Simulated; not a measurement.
# MgBr2: computed DOS

```
CELL_PARAMETERS angstrom
3.81000 0.00000 0.00000
-1.90500 3.29956 0.00000
0.00000 0.00000 6.26000
ATOMIC_POSITIONS crystal
Mg 0.00000 0.00000 0.00000
Br 0.33333 0.66667 0.25000
Br 0.66667 0.33333 0.75000
```

The cell is COD entry 9009107, as deposited and not checked against the literature; nothing was relaxed. Its inner coordinates are ideal values, not refined ones.

Level of theory: DFT, PBE, all-electron LAPW, scalar-relativistic.

Numerical set-up: a Γ-centred 9×9×5 k mesh, Fermi–Dirac smearing of 0.02 eV, basis error target 1 meV/atom, no spin polarisation.

(1) Which of the resolved shells contributes most in the top eV of the valence band?

(2) Tabulate the density of states.

## Answers

(1) Br 4p, with 98 % of all states there; Mg 3s follows with 0 %.

(2) States per eV and cell, averaged over 0.4 eV, from -3.5 to 5.9 eV, with energies (bin centres) from the valence-band top; empty bins are left out. The partial columns, the largest 3 alone, are projections on Löwdin-orthogonalised atomic shells (those that the program's projection atoms carry: the occupied ones and, for some elements, an empty d or f shell; other empty shells have no column), summed over atoms of an element. Weights on diffuse s and p shells depend on that basis and aren't pure angular character.
```
E (eV)  total  Br 4p  Mg 3s  Br 4s
  -3.4   1.88   1.49   0.35   0.04
  -3.0   4.05   3.29   0.58   0.13
  -2.6   2.29   2.20   0.01   0.01
  -2.2   1.49   1.42   0.02   0.01
  -1.8   3.11   3.00   0.03   0.01
  -1.4   3.89   3.77   0.03   0.01
  -1.0   4.60   4.50   0.02   0.01
  -0.6   6.83   6.73   0.01   0.01
  -0.2   1.86   1.84   0.00   0.00
   4.6   0.04   0.01   0.03   0.01
   5.0   0.15   0.03   0.09   0.02
   5.4   1.23   0.24   0.71   0.05
   5.8   2.97   0.64   1.69   0.11
```

The run behind this (3 atoms in its input) took 17 s (wall time) on one thread (processor not recorded). Launch command: `dft run input.yaml --threads 1 --pin off --max-ram 3072MiB --backend cpu --events-out ev --progress --plain --runs-dir out`. The program was a development build.
